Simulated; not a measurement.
The following input was run with an electronic-structure code.

```yaml
crystal:
  lattice:
    - [3.164, 0.0, 0.0]
    - [0.0, 3.164, 0.0]
    - [0.0, 0.0, 3.164]
  atoms:
    - { symbol: Hf, position: [0.5, 0.5, 0.5] }
    - { symbol: Co, position: [0.0, 0.0, 0.0] }
basis:
  ecutwfc: 420
kpoints:
  mp_grid: { grid: [6, 6, 6] }
hamiltonian:
  xc: pbesol
scf:
  occupations: { method: gaussian, width: 0.1 }
output:
  forces: true
  stress: true
  eigenvalues: true
relax:
  adjacent_minimum: "off"
  f_tol: 0.05
  max_steps: 80
  cell: { stress_tol: 0.5 }
```

Run as
```bash
dft run input.yaml --threads 1 --pin off --max-ram 2560MiB --backend cpu --events-out ev --progress --plain --runs-dir out
```

The calculation used DFT PBEsol, scalar-relativistic, plane waves, PAW.

Abridged output:

```
Pseudopotentials: kind: paw
Pseudopotential: Hf, paw, valence charge 26, recommended cutoff 420 eV (normal)
Pseudopotential: Co, paw, valence charge 17, recommended cutoff 420 eV (normal)
Functional definition: PBEsol
Crystal: 2 atoms, lattice volume = 31.674 Å³
Basis set: ecut = 420 eV, 619 PW (Γ), exchange–correlation on 48×48×48 points (8 copies of the dense FFT grid, shifted against one another)
Bands: 26, of which v1, the nominal top of the filled ones, is band 22 counted from 1 (21 counted from 0)
Symmetry: 48 space group operations
Space group: Pm-3m (ITA 221), of the structure as read, at distance tolerance 3.2e-5 Å
k-points: 20 of 216
Initial density: superposition of atomic densities (neutral atoms: chi_scale 0, normalization atom), corrected by the library's trained network
Initial wavefunctions: pseudopotential atomic-orbital guess
Functional: x = pbesol(κ = 0.804, μ = 0.12345679), c = pbesol(β = 0.046)
SCF iter   1: F=—  HF=-20691.786047 eV  |F-HF|=—  |Δ(HF+E_count)|=         —  Δρ=2.33e-2  dr2=1.18e-1  ethr=1.77e-3  ⟨swp⟩=4.7  Hψ=1787  notcnv=0
SCF iter   2: F=—  HF=-20691.779075 eV  |F-HF|=—  |Δ(HF+E_count)|=   6.97e-3  Δρ=8.53e-3  dr2=1.73e-2  ethr=2.74e-4  ⟨swp⟩=1.9  Hψ=724  notcnv=0  defer=1
SCF iter   3: F=—  HF=-20691.778137 eV  |F-HF|=—  |Δ(HF+E_count)|=   9.38e-4  Δρ=1.36e-3  dr2=5.20e-4  ethr=4.03e-5  ⟨swp⟩=1.2  Hψ=519  notcnv=0  defer=3
SCF iter   4: F=—  HF=-20691.778081 eV  |F-HF|=—  |Δ(HF+E_count)|=   5.63e-5  Δρ=4.71e-4  dr2=8.42e-5  ethr=1.21e-6  ⟨swp⟩=2.4  Hψ=813  notcnv=0  defer=3
SCF iter   5: F=—  HF=-20691.778035 eV  |F-HF|=—  |Δ(HF+E_count)|=   4.56e-5  Δρ=1.94e-4  dr2=6.86e-6  ethr=1.96e-7  ⟨swp⟩=2.4  Hψ=900  notcnv=0  defer=3
SCF iter   6: F=—  HF=-20691.778037 eV  |F-HF|=—  |Δ(HF+E_count)|=   1.98e-6  Δρ=5.81e-5  dr2=7.78e-7  ethr=1.59e-8  ⟨swp⟩=2.2  Hψ=951  notcnv=0  defer=3
SCF iter   7: F=-20691.778037 eV  HF=-20691.778037 eV  |F-HF|=5.06e-8  |Δ(HF+E_count)|=   7.09e-8  Δρ=1.72e-5  dr2=7.71e-8  ethr=2.33e-10  ⟨swp⟩=7.3  Hψ=2529  notcnv=0
SCF 1 converged in 7 iterations: F = -20691.778037 eV  dr2 = 7.71e-8
relax step   1: F+E_penalty+E_count = -20691.77803706 eV  Δ(F+E_penalty+E_count) = +0.000e0 eV  max|allowed force component| = 8.152e-29 eV/Å  Δτ_max = 0.0000 Å  P = -8.103 GPa  Ω = 31.674 Å³  (7 SCF iters, dr2 threshold 1.00e-7 eV, accepted)
Crystal: 2 atoms, lattice volume = 28.597 Å³
Basis set: ecut = 420 eV, 587 PW (Γ), exchange–correlation on 48×48×48 points (8 copies of the dense FFT grid, shifted against one another)
Initial density: handed on by an earlier stage of this run
Initial wavefunctions: those handed on with the density
SCF iter   1: F=—  HF=-20691.806426 eV  |F-HF|=—  |Δ(HF+E_count)|=         —  Δρ=4.83e-2  dr2=5.54e-1  ethr=1.28e-3  ⟨swp⟩=1.0  Hψ=2525  notcnv=0
SCF iter   2: F=—  HF=-20691.776415 eV  |F-HF|=—  |Δ(HF+E_count)|=   3.00e-2  Δρ=1.83e-2  dr2=9.55e-2  ethr=1.28e-3  ⟨swp⟩=1.9  Hψ=584  notcnv=0
SCF iter   3: F=—  HF=-20691.770452 eV  |F-HF|=—  |Δ(HF+E_count)|=   5.96e-3  Δρ=2.53e-3  dr2=2.07e-3  ethr=2.22e-4  ⟨swp⟩=1.1  Hψ=523  notcnv=0
SCF iter   4: F=—  HF=-20691.770375 eV  |F-HF|=—  |Δ(HF+E_count)|=   7.72e-5  Δρ=1.26e-3  dr2=5.40e-4  ethr=4.80e-6  ⟨swp⟩=2.2  Hψ=902  notcnv=0
SCF iter   5: F=—  HF=-20691.770037 eV  |F-HF|=—  |Δ(HF+E_count)|=   3.37e-4  Δρ=4.92e-4  dr2=5.29e-5  ethr=1.26e-6  ⟨swp⟩=2.0  Hψ=929  notcnv=0
SCF iter   6: F=—  HF=-20691.770013 eV  |F-HF|=—  |Δ(HF+E_count)|=   2.42e-5  Δρ=2.05e-4  dr2=7.50e-6  ethr=1.23e-7  ⟨swp⟩=2.1  Hψ=939  notcnv=0
SCF iter   7: F=—  HF=-20691.770014 eV  |F-HF|=—  |Δ(HF+E_count)|=   9.50e-7  Δρ=5.72e-5  dr2=5.70e-7  ethr=1.74e-8  ⟨swp⟩=2.8  Hψ=1018  notcnv=0
SCF iter   8: F=-20691.770013 eV  HF=-20691.770013 eV  |F-HF|=1.13e-7  |Δ(HF+E_count)|=   9.13e-7  Δρ=1.23e-5  dr2=3.74e-8  ethr=4.65e-10  ⟨swp⟩=6.2  Hψ=2452  notcnv=0
SCF 2 converged in 8 iterations: F = -20691.770013 eV  dr2 = 3.74e-8
relax step   2: F+E_penalty+E_count = -20691.77001278 eV  Δ(F+E_penalty+E_count) = +8.024e-3 eV  max|allowed force component| = 6.705e-30 eV/Å  Δτ_max = 0.0000 Å  P = +10.698 GPa  Ω = 28.597 Å³  energy of the carried Pulay correction = +2.004e-3 eV  (8 SCF iters, dr2 threshold 2.00e-7 eV, rejected (line search))
Crystal: 2 atoms, lattice volume = 30.271 Å³
SCF iter   1: F=—  HF=-20691.831203 eV  |F-HF|=—  |Δ(HF+E_count)|=         —  Δρ=2.78e-2  dr2=1.98e-1  ethr=4.55e-4  ⟨swp⟩=1.0  Hψ=2473  notcnv=0
SCF iter   2: F=—  HF=-20691.820778 eV  |F-HF|=—  |Δ(HF+E_count)|=   1.04e-2  Δρ=1.04e-2  dr2=3.37e-2  ethr=4.55e-4  ⟨swp⟩=1.6  Hψ=537  notcnv=0
SCF iter   3: F=—  HF=-20691.818615 eV  |F-HF|=—  |Δ(HF+E_count)|=   2.16e-3  Δρ=1.49e-3  dr2=8.97e-4  ethr=7.83e-5  ⟨swp⟩=1.1  Hψ=523  notcnv=0
SCF iter   4: F=—  HF=-20691.818636 eV  |F-HF|=—  |Δ(HF+E_count)|=   2.15e-5  Δρ=6.16e-4  dr2=8.32e-5  ethr=2.09e-6  ⟨swp⟩=2.0  Hψ=789  notcnv=0
SCF iter   5: F=—  HF=-20691.818609 eV  |F-HF|=—  |Δ(HF+E_count)|=   2.74e-5  Δρ=3.09e-4  dr2=1.60e-5  ethr=1.93e-7  ⟨swp⟩=2.2  Hψ=907  notcnv=0
SCF iter   6: F=—  HF=-20691.818598 eV  |F-HF|=—  |Δ(HF+E_count)|=   1.09e-5  Δρ=1.48e-4  dr2=4.56e-6  ethr=3.73e-8  ⟨swp⟩=2.5  Hψ=934  notcnv=0
SCF iter   7: F=—  HF=-20691.818604 eV  |F-HF|=—  |Δ(HF+E_count)|=   6.42e-6  Δρ=2.88e-5  dr2=1.77e-7  ethr=1.06e-8  ⟨swp⟩=2.4  Hψ=777  notcnv=0
SCF iter   8: F=—  HF=-20691.818587 eV  |F-HF|=—  |Δ(HF+E_count)|=   1.72e-5  Δρ=8.54e-6  dr2=1.74e-8  ethr=4.12e-10  ⟨swp⟩=2.6  Hψ=934  notcnv=0
SCF iter   9: F=-20691.818587 eV  HF=-20691.818587 eV  |F-HF|=2.51e-10  |Δ(HF+E_count)|=   2.03e-9  Δρ=7.42e-7  dr2=8.25e-11  ethr=4.65e-12  ⟨swp⟩=5.2  Hψ=2160  notcnv=0
SCF 3 converged in 9 iterations: F = -20691.818587 eV  dr2 = 8.25e-11
relax step   3: F+E_penalty+E_count = -20691.81858701 eV  Δ(F+E_penalty+E_count) = -4.055e-2 eV  max|allowed force component| = 1.118e-29 eV/Å  Δτ_max = 0.0000 Å  P = -0.671 GPa  Ω = 30.271 Å³  energy of the carried Pulay correction = +8.893e-4 eV  (9 SCF iters, accepted)
Crystal: 2 atoms, lattice volume = 30.150 Å³
SCF iter   1: F=—  HF=-20691.818963 eV  |F-HF|=—  |Δ(HF+E_count)|=         —  Δρ=1.97e-3  dr2=9.87e-4  ethr=2.16e-6  ⟨swp⟩=2.1  Hψ=2065  notcnv=0
SCF iter   2: F=—  HF=-20691.818911 eV  |F-HF|=—  |Δ(HF+E_count)|=   5.15e-5  Δρ=7.45e-4  dr2=1.69e-4  ethr=2.16e-6  ⟨swp⟩=1.0  Hψ=520  notcnv=0
SCF iter   3: F=—  HF=-20691.818900 eV  |F-HF|=—  |Δ(HF+E_count)|=   1.11e-5  Δρ=1.01e-4  dr2=4.12e-6  ethr=3.94e-7  ⟨swp⟩=1.1  Hψ=523  notcnv=0
SCF iter   4: F=—  HF=-20691.818900 eV  |F-HF|=—  |Δ(HF+E_count)|=   1.55e-8  Δρ=3.93e-5  dr2=3.26e-7  ethr=9.58e-9  ⟨swp⟩=2.0  Hψ=631  notcnv=0
SCF iter   5: F=-20691.818900 eV  HF=-20691.818900 eV  |F-HF|=2.60e-8  |Δ(HF+E_count)|=   5.41e-8  Δρ=1.22e-5  dr2=2.89e-8  ethr=7.58e-10  ⟨swp⟩=2.0  Hψ=934  notcnv=0
SCF iter   6: F=-20691.818900 eV  HF=-20691.818900 eV  |F-HF|=4.64e-8  |Δ(HF+E_count)|=   8.70e-9  Δρ=6.99e-6  dr2=1.58e-8  ethr=6.73e-11  ⟨swp⟩=3.0  Hψ=2122  notcnv=0
SCF 4 converged in 6 iterations: F = -20691.818900 eV  dr2 = 1.58e-8
relax step   4: F+E_penalty+E_count = -20691.81889980 eV  Δ(F+E_penalty+E_count) = -3.128e-4 eV  max|allowed force component| = 8.119e-30 eV/Å  Δτ_max = 0.0000 Å  P = +0.049 GPa  Ω = 30.150 Å³  energy of the carried Pulay correction = +9.676e-4 eV  (6 SCF iters, dr2 threshold 2.00e-7 eV, accepted)
Initial wavefunctions: pseudopotential atomic-orbital guess (no wavefunctions were taken with the density)
SCF iter   1: F=—  HF=-20691.818049 eV  |F-HF|=—  |Δ(HF+E_count)|=         —  Δρ=2.03e-4  dr2=1.83e-6  ethr=2.11e-8  ⟨swp⟩=3.5  Hψ=3484  notcnv=0
SCF iter   2: F=—  HF=-20691.818034 eV  |F-HF|=—  |Δ(HF+E_count)|=   1.52e-5  Δρ=1.35e-4  dr2=1.77e-6  ethr=4.25e-9  ⟨swp⟩=2.1  Hψ=868  notcnv=0
SCF iter   3: F=—  HF=-20691.818034 eV  |F-HF|=—  |Δ(HF+E_count)|=   3.07e-7  Δρ=5.96e-5  dr2=4.29e-7  ethr=4.12e-9  ⟨swp⟩=2.1  Hψ=700  notcnv=0
SCF iter   4: F=—  HF=-20691.818034 eV  |F-HF|=—  |Δ(HF+E_count)|=   1.36e-7  Δρ=1.60e-5  dr2=3.75e-8  ethr=9.98e-10  ⟨swp⟩=2.1  Hψ=935  notcnv=0
SCF iter   5: F=—  HF=-20691.818034 eV  |F-HF|=—  |Δ(HF+E_count)|=  9.20e-10  Δρ=5.70e-6  dr2=7.79e-9  ethr=8.73e-11  ⟨swp⟩=2.1  Hψ=878  notcnv=0
SCF iter   6: F=-20691.818034 eV  HF=-20691.818034 eV  |F-HF|=1.60e-9  |Δ(HF+E_count)|=  8.40e-10  Δρ=2.46e-6  dr2=1.70e-9  ethr=4.65e-12  ⟨swp⟩=4.5  Hψ=1944  notcnv=0
SCF 5 converged in 6 iterations: F = -20691.818034 eV  dr2 = 1.70e-9
SCF converged after 6 iterations
Free energy (F): -20691.818034 eV
Harris-Foulkes:  -20691.818034 eV  (|F-HF|=1.60e-9)
Internal energy: -20691.812701 eV  (E = F + TS)
E sigma→0 (E₀):  -20691.815367 eV
Entropy (-TS):   -0.005333 eV (-2.666 meV/atom)
Fermi energy:    21.510578 eV
--- Per-component energies (eV) ---
  E_band       = -112.200885
  E_kinetic    = 884.586050
  E_local      = -7476.922924  (includes V_loc(G=0)·N_el)
  E_nonlocal   = -781.770926
  E_hartree    = 3404.665608
  E_xc         = -457.381979
  E_vxc        = -472.921445  (∫ρ·V_xc dr)
  E_paw        = -8292.834661  (= ΣΔE_a)
  E_vpaw       = 925.494936  (= ΣTr[D̂ρ^β])
  E_aug_tail   = 0.000074  (compensation charges beyond the density's cutoff)
  E_ewald      = -7973.593455
  E_core_change = 1.439511  (= ΣΔE_core)
  E_smearing   = -0.005333  (= −TS)
--- Forces (eV/Å), atoms counted from 1 ---
  atom   1  Hf     0.00000000     0.00000000     0.00000000
  atom   2  Co     0.00000000     0.00000000     0.00000000
--- Stress (GPa, compression-positive) ---
        0.023624       0.000000       0.000000
        0.000000       0.023624       0.000000
        0.000000       0.000000       0.023624
  P = ⅓ Tr σ = 0.0236 GPa (0.236 kbar)
--- Band table (eV; the first three rows and the last of 20) ---
  k-point 0: bands = ["-72.9441", "-40.2565", "-36.3755", "-36.3755", "-36.3755", "-8.7334", "-8.7334", "-8.7334", "9.8161", "9.8161", "9.8161", "9.8302", "9.8302", "9.8302", "9.8499", "13.1886", "17.6094", "17.6094", "20.1634", "20.1634", "20.1634", "22.7209", "22.7209", "27.0829", "27.0829", "27.0829"]
  k-point 1: bands = ["-72.9438", "-40.2506", "-36.3780", "-36.3752", "-36.3752", "-8.8768", "-8.7229", "-8.7229", "9.8096", "9.8157", "9.8194", "9.8194", "9.8349", "9.8349", "9.8461", "13.7925", "17.8894", "17.9309", "20.1421", "20.1421", "20.2517", "22.3888", "22.7958", "25.4408", "25.4408", "26.9617"]
  k-point 2: bands = ["-72.9434", "-40.2388", "-36.3830", "-36.3745", "-36.3745", "-9.1535", "-8.7017", "-8.7017", "9.7895", "9.7969", "9.8206", "9.8206", "9.8384", "9.8501", "9.8501", "15.3384", "18.3509", "18.6466", "20.1323", "20.1323", "20.4382", "21.5091", "22.2205", "23.7050", "23.7050", "26.7081"]
  k-point 19: bands = ["-72.9417", "-40.1773", "-36.3874", "-36.3874", "-36.3874", "-9.1462", "-9.1462", "-9.1462", "9.8084", "9.8094", "9.8094", "9.8094", "9.8520", "9.8520", "9.8520", "18.9530", "18.9530", "18.9530", "19.5321", "19.5321", "19.5321", "20.9683", "20.9683", "26.6223", "28.6753", "28.6753"]
--- Relaxed structure (4 steps of the walk, 3 accepted, 1 SCFs on fresh bases) ---
  F+E_penalty+E_count = -20691.81803383 eV   max|allowed force component| = 3.155e-30 eV/Å   (the final SCF, on the basis selected at the relaxed cell)
  cell:  # Å, volume = 30.1502 Å³
    - [3.11241024, 0.0, 0.0]
    - [0.0, 3.11241024, 0.0]
    - [0.0, 0.0, 3.11241024]
  atoms:
    - { symbol: Hf, position: [0.5, 0.5, 0.5] }
    - { symbol: Co, position: [0.0, 0.0, 0.0] }
```

The relaxation met its thresholds.

Time: 12 s on 1 thread of Arm Neoverse N1, on a shared host, peak memory 0.31 GiB.

The k mesh is coarse. Spin–orbit coupling is left out, which can shift energies with elements as heavy as these.